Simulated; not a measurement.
## MoW: the effect of functional

Crystal: MoW.

```
W Mo
1.0
     1.60007   -2.26370    0.00000
     1.60007    2.26370    0.00000
     0.00000    0.00000    4.54563
W Mo
1 1
Direct
  0.50000 0.50000 0.50000
  0.00000 0.00000 0.00000
```

The cell comes from a database or a generator and needn't be the stable form of this composition.

The cell isn't the ideal one: volume scaled by 1.04.

Alike in all runs:

| Item | Value |
| --- | --- |
| Program | unnamed code |
| Task | single point |
| Potentials or basis | built-in PAW |
| k mesh | 10 × 10 × 6 |
| Occupations | fermi-dirac, width 0.05 eV |
| Spin | no spin polarisation |

```tsv
functional	cutoff	pressure (GPa)
LDA	420 eV (not typed: the program's choice for these potentials)	-20.5
PBEsol	420 eV (not typed: the program's choice for these potentials)	-15.7
r2SCAN	500 eV (not typed: the program's choice for these potentials)	?
```

**Question.** What does the run with functional r2SCAN give?

**Answer.** Pressure -11.3 GPa.

Caveats: the PAW data sets come from PBE, with cores solved anew for the run's functional, which leaves a small shift of forces and pressure.

Wall-clock times with 2 atoms in the input: PBEsol single point, 2.8 s; LDA single point, 3.3 s; r2SCAN single point, 7.9 s. They ran on one thread of Intel Xeon at 2.3 GHz. The times give a sense of scale, and aren't a controlled comparison. The hosts were shared, and the program was a development build.
